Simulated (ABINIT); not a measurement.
Crystal: BaFeO3.

```
Ba Fe O
1.0
     3.90045    0.00000    0.00000
     0.00000    3.90045    0.00000
     0.00000    0.00000    3.90045
Ba Fe O
1 1 3
Direct
  0.00000 0.00000 0.00000
  0.50000 0.50000 0.50000
  0.50000 0.00000 0.50000
  0.00000 0.50000 0.50000
  0.50000 0.50000 0.00000
```

The cell isn't the ideal one: cell relaxed at zero pressure by an earlier run.

Base run:

| Property | Result |
| --- | --- |
| Program | ABINIT 10.8.3 (patched build) |
| Functional | PBEsol |
| Potentials or basis | PseudoDojo NC SR PBEsol v0.4.1 standard |
| Cutoff | 1225 eV |
| k mesh | 8 × 8 × 8, shifted |
| Occupations | fermi-dirac, width 0.05 eV |
| Spin | collinear spin, ferromagnetic start |
| Starting moments | [0.0, 3.0, 0.0, 0.0, 0.0] μB |

Its results: pressure -0.8 GPa; net moment 3.61 μB per cell; site moments Ba +0.01; Fe +2.94; O +0.19 μB.

Task: The run is repeated on the same cell with these changes: k mesh from 8 × 8 × 8, shifted to 5 × 5 × 5. What comes out?

Result: Pressure 0.0 GPa; net moment 3.74 μB per cell; site moments Ba +0.01; Fe +3.03; O +0.20 μB.

Caveats: this set's barium file shifts pressures by 1 GPa against other sets; this release of the barium file is off; a cell with one magnetic atom can't hold antiferromagnetic order, which such compounds often take.

Of two timed runs behind this (inputs of 5 atoms), the shorter took 37 s of wall time and the longer 2.7 min, on 4 MPI ranks of Intel Xeon 6975P-C (Granite Rapids). Among them: PBEsol single point, 37 s. The hosts were shared with other jobs.
